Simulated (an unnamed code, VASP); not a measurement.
# Li27HF27 (start site: H_i (bond centre, by F)): VASP beside the unnamed code, part 2 of 2

Aim: how closely do two programs agree when they are given the same cell, functional and k mesh? Of the first pair: The structure shown is the start of the unnamed-code relaxation below; VASP solves that cell, so the two are compared at the walk's first step.

VASP 6.6.1 and the unnamed code.

So far. Step 3 (VASP: single point, HSE06, start cell, pair 1): The run ends at a pressure of 5.43 GPa, with forces up to 0.039 eV/Å.

## (6) VASP: single point, HSE06, relaxed atoms in a fixed cell, pair 2

Level of this step: HSE06; plane waves and PAW (Li_sv, F, H) (VASP).

The same cell, functional and mesh now go to VASP, with its own data sets.

The run reads the wave functions of an earlier VASP run, which isn't shown here.

INCAR reads:

```
SYSTEM = Li27HF27
PREC = Accurate
ENCUT = 650
EDIFF = 1E-06
NELM = 100
ISMEAR = 0
SIGMA = 0.01
LREAL = Auto
ALGO = Normal
LHFCALC = .TRUE.
AEXX = 0.25
GGA = PE
HFSCREEN = 0.208
LASPH = .TRUE.
NELECT = 272
NBANDS = 174
PRECFOCK = Fast
LORBIT = 11
LWAVE = .FALSE.
LCHARG = .FALSE.
ISIF = 2
```

POSCAR reads:

```
Li27HF27
1.0
    0.0000000000      6.0098815500      6.0098815500
    6.0098815500      0.0000000000      6.0098815500
    6.0098815500      6.0098815500      0.0000000000
Li F H
27 27 1
Direct
    0.9967877844      0.9998491000      0.9983090244
    0.9968497440      0.9996455057      0.3346088131
    0.9985159655      0.0022466190      0.6643339764
    0.9967924279      0.3361727087      0.9981244851
    0.0014646053      0.3329954483      0.3314553301
    0.0011914932      0.3332581121      0.6632229328
    0.9985638763      0.6658930673      0.0006312183
    0.0012609105      0.6647187104      0.3317100623
    0.9986011585      0.6659330867      0.6643888361
    0.3330668017      0.9997652111      0.9982844072
    0.3299081939      0.0047171118      0.3314124142
    0.3298934939      0.0048413149      0.6632537631
    0.3298936347      0.3329428473      0.0031534811
    0.3309699524      0.3338035384      0.3322957056
    0.3301226942      0.3331432410      0.6632192912
    0.3299513263      0.6647506406      0.0032308499
    0.3302029752      0.6646521047      0.3316865876
    0.3394539672      0.6646332589      0.6631000361
    0.6627261165      0.0020501049      0.0003539225
    0.6619037255      0.0046523353      0.3313702279
    0.6627337862      0.0020813139      0.6642728436
    0.6618549122      0.3330313797      0.0029362388
    0.6621087398      0.3328670730      0.3313071811
    0.6602544398      0.3446233089      0.6621049281
    0.6627542199      0.6658484100      0.0004399244
    0.6604456960      0.6639811794      0.3425996732
    0.6603324503      0.6644299386      0.6625856300
    0.1636846222      0.1667383075      0.1652044500
    0.1624361166      0.1660326787      0.5005384908
    0.1636439313      0.1668273844      0.8337906043
    0.1624869345      0.5020758767      0.1644489955
    0.1624777241      0.5021270143      0.5005917819
    0.1630116930      0.5001842455      0.8331285630
    0.1636751393      0.8353076537      0.1652905449
    0.1630736386      0.8346410429      0.4986478846
    0.1629775194      0.8347376823      0.8331875010
    0.4990109126      0.1658209590      0.1641419614
    0.4990787101      0.1657498395      0.5005692773
    0.4968739743      0.1661881758      0.8331778084
    0.4990727481      0.5021210120      0.1641459328
    0.4797003404      0.4817434943      0.4804376189
    0.4789073590      0.4818404470      0.8879769703
    0.4969220419      0.8346946292      0.1646682019
    0.4788874288      0.8898799926      0.4802260516
    0.4969062275      0.8346776815      0.8331232564
    0.8323765520      0.1667125759      0.1651364124
    0.8317467870      0.1660090778      0.4984133145
    0.8315528436      0.1662229974      0.8331252784
    0.8317199160      0.5000220602      0.1644387408
    0.8852664441      0.4821395833      0.4806411830
    0.8315158442      0.5001269664      0.8330279972
    0.8315701358      0.8346997863      0.1646291941
    0.8315583978      0.8346053711      0.4985300310
    0.8306892021      0.8339424559      0.8323503463
    0.5795147614      0.5848892741      0.5828213938
```

KPOINTS reads:

```
Automatic mesh
0
Gamma
1 1 1
0 0 0
```

PAW data sets: Li_sv, F and H (PBE family, release 64).

Run with:

```console
export OMP_NUM_THREADS=3
mpirun -np 1 vasp_gam
```

The program printed:

```text
[... set-up lines as in an earlier step ...]
 entering main loop
       N       E                     dE             d eps       ncg     rms          rms(c)
DAV:   1    -0.303779107533E+03   -0.30378E+03   -0.45299E+00   360   0.852E+00    0.156E+00
DAV:   2    -0.303816843505E+03   -0.37736E-01   -0.49551E-01   488   0.188E+00    0.972E-01
DAV:   3    -0.303802397740E+03    0.14446E-01   -0.38313E-02   440   0.589E-01    0.621E-01
DAV:   4    -0.303799813082E+03    0.25847E-02   -0.45514E-03   456   0.164E-01    0.407E-01
[...]
DAV:   8    -0.303797945978E+03    0.33159E-04   -0.20708E-05   456   0.164E-02    0.451E-02
DAV:   9    -0.303797938880E+03    0.70979E-05   -0.72827E-06   392   0.106E-02    0.271E-02
DAV:  10    -0.303797938519E+03    0.36117E-06   -0.27894E-06   264   0.691E-03
   1 F= -.30379794E+03 E0= -.30379794E+03  d E =-.144590E-15
```

From OUTCAR (step 6):

```text
  Total       14.7611019     14.7284046     14.7455647      0.1151886      0.0377892      0.1432862
  in kB       54.4755507     54.3548817     54.4182106      0.4251013      0.1394602      0.5287950
  external PRESSURE =      54.4162143 kB  Pullay stress =       0.0000000 kB

 POSITION                                       TOTAL-FORCE (eV/Angst)
 -----------------------------------------------------------------------------------
     12.00869     11.99030     11.99955         0.002525      0.000876      0.002479
      8.01871      8.00191     11.99870        -0.003720      0.000097      0.003703
      4.00607      9.99353      6.01446         0.000151      0.001495     -0.003443
      8.01897     11.98921      8.01096        -0.004981      0.004507     -0.002487
      3.99327      2.00081      2.01007         0.008983      0.001265     -0.003569
      5.98873      3.99305      2.01000         0.001404      0.003558     -0.001183
      4.00573      6.00504     10.00319         0.000434      0.000875      0.003919
      5.98842      2.00112      4.00246         0.002710      0.001234      0.001491
      7.99508      9.99437     10.00365         0.003406      0.001769      0.002317
     12.00804      8.00126      8.01016         0.006352      0.000005     -0.002290
      2.02010      3.97446      2.01106        -0.001109     -0.000032     -0.000933
      4.01517      5.96870      2.01172        -0.006017     -0.002219     -0.000885
      2.01990      2.00157      3.98357        -0.001932      0.001575      0.004688
      4.00318      3.98615      3.99521         0.002818      0.000947      0.002462
[...]
-----------------------------------------------------------------------------------
    total drift:                                0.003680      0.035860      0.019055

  FREE ENERGIE OF THE ION-ELECTRON SYSTEM (eV)
  ---------------------------------------------------
  free  energy   TOTEN  =      -303.7979385192 eV

  energy  without entropy=     -303.7979385192  energy(sigma->0) =     -303.79793852

[... 1 part as in an earlier step ...]

[... 2 further parts left out ...]
[key lines of the parts left out:]
E-fermi :   2.7234
```

The run ends at a pressure of 5.44 GPa, with forces up to 0.020 eV/Å.

## (7) Side by side

The two programs side by side:

| quantity | unnamed code | VASP | difference |
| --- | --- | --- | --- |
| gap on the k mesh (eV) | 6.276 | 6.284 | -0.009 |

The largest component of a force difference here is 24 meV/Å. A gap on the mesh is an upper bound, since the band edges may lie between its points. The cell carries a charge of -1 e against a uniform background, so its pressure also hangs on how the neutralising background is counted, and in a defect's cell a gap may be the spacing between its levels.

## (8) Outcome

```json
{"r.m.s. force difference (single point, HSE06, start cell, pair 1)": "8.5 meV/Å", "difference in gap on the k mesh (single point, HSE06, relaxed atoms in a fixed cell, pair 2)": "-0.0089 eV", "r.m.s. force difference (single point, HSE06, relaxed atoms in a fixed cell, pair 2)": "8.7 meV/Å"}
```

**Reading.** The r.m.s. force difference is 8.7 meV/Å (single point, HSE06, relaxed atoms in a fixed cell, pair 2), within the 12 meV/Å picked in this series as the mark of a large difference. How closely two codes agree says nothing of how well the functional describes the real material.

[Lines on the potential files, build, host, timing and source positions are cut from VASP's logs without a mark.]

[Logs are printed without paths, hosts, clocks, repeated set-up lines and the standing remarks that a program may print on its own settings, such as how far it seeks lower states.]

[Hosts, paths, dates, database ids (printed as entryN), source tags and the programs' standing remarks are cut or masked in the printed files.]

[VASP runs that did not converge can be left out without a line of their own.]
